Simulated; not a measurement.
# Compressing YIn$_{3}$: a fit and a missing row

YIn$_{3}$, Pm-3m, a = 4.614 Å. The structure is a COD entry; whether it is the stable form wasn't checked. The program: r2SCAN, PAW, 500 eV, Γ-centred 10×10×10 mesh on 4 atoms, Gaussian smearing 0.10 eV; no spin polarisation. Symmetry fixes shape and atoms, so the cell is only scaled; pressure is positive in compression.

```
V (Å³/atom) P (GPa)
     23.082        ?
     23.819     1.98
     24.556     0.00
     25.292    -1.68
     26.029    -3.10
```

**Question.** Take V0 = 24.556 Å³/atom, fit the third-order Birch–Murnaghan form to the other rows, and predict the missing pressure.

**Answer.** With the Eulerian strain f = ½[(V0/V)^(2/3) − 1] and y = P/[3f(1 + 2f)^(5/2)], the form is the line y = B0 + 1.5 B0 (B0′ − 4) f. Rows (f, y): 0.01026, 61.1; -0.00975, 60.3; -0.01905, 59.8. Means f = -0.006180, y = 60.400; Σ(Δf)² = 0.0004487, ΣΔfΔy = 0.01959; the slope is their ratio. y = 60.67 + 43.66 f GPa, so B0 = 60.7 GPa and B0′ = 4 + 2 × (43.66)/(3 × 60.67) = 4.48. At V = 23.082, f = 0.02107, y = 61.59 and P = 4.32 GPa. The run gave 4.32 GPa, the same to the digits shown. The form still works here, 33 % of the fitted range beyond its end.

Cost: 5 runs of about 2.3 core-minutes in all, on AMD EPYC 7R43 (Zen 3) (shared hosts).